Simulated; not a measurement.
What does this script print? It uses the program's Python interface.

Script `srhfn2_formation.py`:
```python
from collections import Counter
import warnings

import dft as az
import numpy as np

XC = "PBEsol"
CUTOFF_EV = 500
K_SPACING = 0.3
OCCUPATIONS = "gaussian"
SIGMA = 0.02

PHASES = {
    "SrHfN2": (
        [[1.67836311, 0.96900339, 5.922028], [-1.67836311, 0.96900339, 5.922028], [0.0, -1.93800678, 5.922028]],
        [
            ("Sr", [0.0, 0.0, 0.0]),
            ("Hf", [0.5, 0.5, 0.5]),
            ("N", [0.232632, 0.232632, 0.232632]),
            ("N", [0.767368, 0.767368, 0.767368]),
        ],
    ),
    "Sr": (
        [[0.0, 3.04235, 3.04235], [3.04235, 0.0, 3.04235], [3.04235, 3.04235, 0.0]],
        [
            ("Sr", [0.0, 0.0, 0.0]),
        ],
    ),
    "Hf": (
        [[3.1967, 0.0, 0.0], [-1.59835, 2.76842341, 0.0], [0.0, 0.0, 5.0578]],
        [
            ("Hf", [1 / 3, 2 / 3, 0.25]),
            ("Hf", [2 / 3, 1 / 3, 0.75]),
        ],
    ),
    "N2": (
        [[9.0, 0.0, 0.0], [0.0, 9.5, 0.0], [0.0, 0.0, 10.0]],
        [
            ("N", [0.5, 0.5, 0.4445]),
            ("N", [0.5, 0.5, 0.5555]),
        ],
    ),
}


def build(vectors, sites):
    crystal = az.Crystal(lattice=az.Lattice.of(vectors))
    for symbol, position in sites:
        crystal = crystal.atom(symbol, position)
    return crystal

GASES = {"N2"}


def run_phase(name, crystal):
    calc = (
        crystal.calculation()
        .functional(XC)
        .basis(CUTOFF_EV)
        .kpoints(spacing=K_SPACING)
        .occupations(OCCUPATIONS, width=SIGMA)
        .stress()
    )
    if name in GASES:
        return calc.kpoints(1, 1, 1).relax(force_tolerance=0.03, max_steps=40).run(threads=1, pin="off")
    calc = calc.relax(force_tolerance=0.03, max_steps=40, cell=True)
    return calc.run(threads=1, pin="off")


def counts(outcome):
    return Counter(site.symbol for site in outcome.lattice.sites)

def formation_energy(outcome, mu):
    n = counts(outcome)
    return (outcome.report["energy_sigma0_ev"] - sum(k * mu[element] for element, k in n.items())) / sum(n.values())


def volume_per_atom(outcome):
    return abs(np.linalg.det(outcome.lattice.cell_ang)) / len(outcome.lattice.sites)

warnings.simplefilter("ignore", az.DeckWarning)

phases = {name: build(*cell) for name, cell in PHASES.items()}

done = {name: run_phase(name, crystal) for name, crystal in phases.items()}

references = {"Sr": "Sr", "Hf": "Hf", "N": "N2"}
mu = {element: done[name].report["energy_sigma0_ev"] / len(done[name].lattice.sites) for element, name in references.items()}

target = done["SrHfN2"]
heat = formation_energy(target, mu)
n = counts(target)
print("cell content:", dict(n), " volume", round(volume_per_atom(target), 3), "A^3/atom")
print("formation energy", round(heat, 4), "eV/atom,", round(heat * sum(n.values()), 4), "eV per cell")
print("bound against the elements" if heat < 0 else "unbound against the elements")
```

Running `python srhfn2_formation.py` prints:
```text
cell content: {<Element.SR: 'Sr'>: 1, <Element.HF: 'Hf'>: 1, <Element.N: 'N'>: 2}  volume 13.987 A^3/atom
formation energy -1.5003 eV/atom, -6.0013 eV per cell
bound against the elements
```

What to keep in mind:
- The run is spin-unpolarised.
- For the metals among these phases the mesh is modest: differences between phases can be off by up to 40 meV an atom.
- The program warned that this SCF threshold is loose for forces or stresses.
- Spin-orbit coupling, which matters for elements this heavy, is left out.
- The cells come from databases of deposited and of computed structures, and not all need be stable phases.
- The compound is the structure given, not necessarily its lowest; energies are at zero temperature, with no correction for gases. A semilocal functional's error on such energies is often 0.05 to 0.1 eV an atom, and 0.1 to 0.3 eV against gases such as O2 or F2.
- The script silences the warnings on its input, which a real study should read.
- Run time: 80 s on 1 thread of Arm Neoverse V1, on a shared host, peak memory 0.76 GiB.
